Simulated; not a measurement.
**HgTe (P3_221): energy and pressure against volume**

The task here is to estimate one member of a computed series from the others.

Program: an electronic-structure code. Level of theory: DFT r²SCAN, scalar-relativistic, plane waves, PAW. These are calculated values, not measurements.

The runs add the D3(BJ) dispersion term to the functional named.

### The starting structure

The structure is trigonal, space group P3_221 (No. 154). Conventional cell: a = 4.574 Å, b = 4.574 Å, c = 10.292 Å, α = 90.00°, β = 90.00°, γ = 120.00°. Around Hg (site symmetry 2) lie 2 Te at 2.72 Å. Around Te (site symmetry 2) lie 2 Hg at 2.72 Å.

Coordinates:

```
CELL_PARAMETERS angstrom
4.57395 0.00000 0.00000
-2.28697 3.96115 0.00000
0.00000 0.00000 10.29167
ATOMIC_POSITIONS crystal
Hg 0.66814 0.66814 0.00000
Hg 0.33186 0.00000 0.66667
Hg 0.00000 0.33186 0.33333
Te 0.52715 0.52715 0.50000
Te 0.47285 0.00000 0.16667
Te 0.00000 0.47285 0.83333
```

An earlier run at r²SCAN left this cell at 31.078 Å³/atom and 0.02 GPa (8×8×4 mesh).

Set-up of the first run:

The input, input.yaml:

```yaml
crystal:
  lattice:
    - [4.5121296844, 0.0, 0.0]
    - [-2.2560648422, 3.9076189319, 0.0]
    - [0.0, 0.0, 10.1525729021]
  atoms:
    - { symbol: Hg, position: [0.6681363261, 0.6681363261, 0.0] }
    - { symbol: Hg, position: [0.3318636739, 0.0, 0.6666666667] }
    - { symbol: Hg, position: [0.0, 0.3318636739, 0.3333333333] }
    - { symbol: Te, position: [0.5271473487, 0.5271473487, 0.5] }
    - { symbol: Te, position: [0.4728526513, 0.0, 0.1666666667] }
    - { symbol: Te, position: [0.0, 0.4728526513, 0.8333333333] }
basis:
  ecutwfc: 500
  ecutrho_ratio: 4
kpoints:
  mp_grid: { grid: [8, 8, 4] }
hamiltonian:
  xc: r2scan
  dispersion: d3bj
scf:
  occupations: { method: gaussian, width: 0.05 }
output:
  forces: true
  stress: true
  eigenvalues: true
relax:
  f_tol: 0.01
  max_steps: 40
  cell: { stress_tol: 0.1, fix: [volume] }
```

Launch:

```console
> dft run input.yaml --threads 4 --pin off --max-ram 10240MiB --backend cpu --events-out ev --progress --plain --runs-dir out
```

Steps of the session up to this table: Volume × 0.96; Volume × 1.04; Volume × 0.92; Volume × 0.88; Volume × 0.84; Volume × 0.8.

One of the session's tables, all rows but one given; the rest of the session is left out.

| volume (Å³/atom) | energy above the lowest (meV/atom) | pressure (GPa) | gap on the mesh (eV) |
| --- | --- | --- | --- |
| 24.862 | 148.7 | 7.9 | 0.00 |
| 26.105 | 96.7 | 7.2 | 0.00 |
| 27.348 | 49.4 | 4.9 | 0.34 |
| 28.591 | 19.5 | 2.8 | 0.53 |
| 29.834 | ? | ? | ? |
| 31.078 | 0.0 | 0.0 | 0.75 |
| 32.321 | 3.0 | -0.7 | 0.89 |

Q: Estimate the row for volume (Å³/atom) = 29.834 from the others.

Worked estimate for «energy above the lowest (meV/atom)». A straight line through the neighbours (28.591, 19.5) and (31.078, 0.0) gives 19.5 + (0.0 − 19.5) × (29.834 − 28.591) / (31.078 − 28.591) = 9.8; a parabola fitted to 4 rows on both sides gives 4.3.

**Answer.** energy above the lowest (meV/atom): 4.2; pressure (GPa): 1.2; gap on the mesh (eV): 0.68. In «energy above the lowest (meV/atom)» the line misses by +5.6 and the parabola by +0.1.

To keep in mind: Other structures may be lower in enthalpy at these pressures. Warnings in the runs' records: dispersion damping borrowed.

Run times: 7 of the runs behind this (r2SCAN+D3(BJ) fixed-volume relaxation; inputs of 6 atoms) took 63 s to 1.8 min of wall time each (median 76 s), on 4 threads of Arm Neoverse V2. The hosts were shared, and the program was a development build.
